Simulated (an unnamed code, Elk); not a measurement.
**ScPt (Pm-3m): two all-electron programs compared**

```
Sc Pt
1.0
     3.27000    0.00000    0.00000
     0.00000    3.27000    0.00000
     0.00000    0.00000    3.27000
Sc Pt
1 1
Direct
  0.50000 0.50000 0.50000
  0.00000 0.00000 0.00000
```

Cell and positions are as listed in the database, not relaxed. Both programs use PBEsol, scalar-relativistic bands, a 8×8×8 mesh for the density and a 16×16×16 mesh for the levels. Elk 11.2.3 with local patches: APW+lo, RKmax 7.5, extra and conduction local orbitals on the fine mesh. The unnamed code: LAPW with a basis error target of 1 meV/atom.

**Question.** How do the interband spectra along x compare, as means of ε₂ over windows of 3 eV (independent particles; Gaussian lines of σ = 0.15 eV in the unnamed code, Lorentzian lines of half width 0.11 eV in Elk)?

**Answer.** 

```csv
window (eV),Elk,unnamed code,unnamed code/Elk
3 to 6,11.86,12.42,1.05
6 to 9,4.35,4.27,0.98
9 to 12,1.75,1.70,0.98
12 to 15,1.46,1.45,1.00
15 to 18,1.47,1.48,1.00
18 to 21,1.24,1.24,1.00
21 to 24,0.83,0.82,0.99
```

Lorentzian tails move some weight between windows, most of all next to a gap or a strong peak.

**Question.** And the Drude plasma energy along x?

**Answer.** Elk's sum at the mesh points (smearing 0.11 eV) gives 6.88 eV, the unnamed code's at the mesh points (smearing 0.027 eV) 6.98 eV, and a sum over the unnamed code's slopes with each state quadratic over its cell 7.53 eV. Sums at mesh points hang on mesh and smearing, so their spread is mostly sampling and not basis.

Limits of these numbers: no spin-orbit coupling on heavy atoms; these sums move with the mesh, by several per cent and more for small sheets.

Wall-clock with 2 atoms in the input: PBEsol band structure in the unnamed code, 71 s on one thread of Intel Xeon 6975P-C (Granite Rapids). Time covers all that its run computed. The hosts were shared, and the unnamed code was a development build.
